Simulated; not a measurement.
# AgCl — field gradients at the nuclei

The cell is a structure deposited in the COD (listed for 8.6 GPa), its atoms then relaxed with PBE in this cell.

```cif
data_structure
_symmetry_space_group_name_H-M 'P 1'
_symmetry_Int_Tables_number 1
_cell_length_a 3.5300
_cell_length_b 4.0110
_cell_length_c 5.2430
_cell_angle_alpha 90.000
_cell_angle_beta 100.690
_cell_angle_gamma 90.000
_cell_volume 72.95
loop_
_atom_site_label
_atom_site_type_symbol
_atom_site_fract_x
_atom_site_fract_y
_atom_site_fract_z
_atom_site_occupancy
Ag1 Ag 0.13515 0.25000 0.20186 1
Ag2 Ag 0.86485 0.75000 0.79814 1
Cl3 Cl 0.33349 0.25000 0.72616 1
Cl4 Cl 0.66651 0.75000 0.27384 1
```

Atom numbers follow the list; atoms alike are taken as one site, whose name carries the number of the first.

Computed with an electronic-structure code: DFT, PBE, plane waves and PAW, scalar-relativistic, 420 eV cutoff, Γ-centred 10×8×7 k-points, Fermi–Dirac smearing 0.01 eV.

Conventions: |V_zz| ≥ |V_yy| ≥ |V_xx|, η = (V_xx − V_yy)/V_zz, C_Q = eQV_zz/h.

³⁵Cl: I = 3/2, Q = -81.12 mb. Quadrupole moments are those of Pyykkö's year-2017 table.

Problem. Which values are expected at the nuclei?

Solution. 

```csv
site,atoms (order as listed),first shell,"V_xx, V_yy, V_zz (10²¹ V/m²)",η,C_Q (MHz)
Ag,"1, 2",6 Cl at 2.67–2.72 Å; also 2 Ag at 2.94 Å,"-0.88, -1.45, 2.33",0.25,–
Cl,"3, 4",6 Ag at 2.67–2.72 Å,"1.69, 2.22, -3.91",0.14,7.67
```

Ag has no stable isotope with a ground-state quadrupole moment in the table, so no C_Q is given.

At this cell the PBE pressure is 10 GPa, so with PBE the cell would grow if it were relaxed. Without spin–orbit coupling (the program notes it for Ag) the gradients can shift by some per cent, and by up to a factor of two, as the program warns.

The relaxation (4 steps) took 66 s of wall time (66 s of CPU time) and 0.64 GiB at its peak, on 1 thread of Arm Neoverse V2 (aarch64; 8 cores open to the job, memory cap 3.0 GiB, no GPU), a shared host with a load of 0.3 a core.
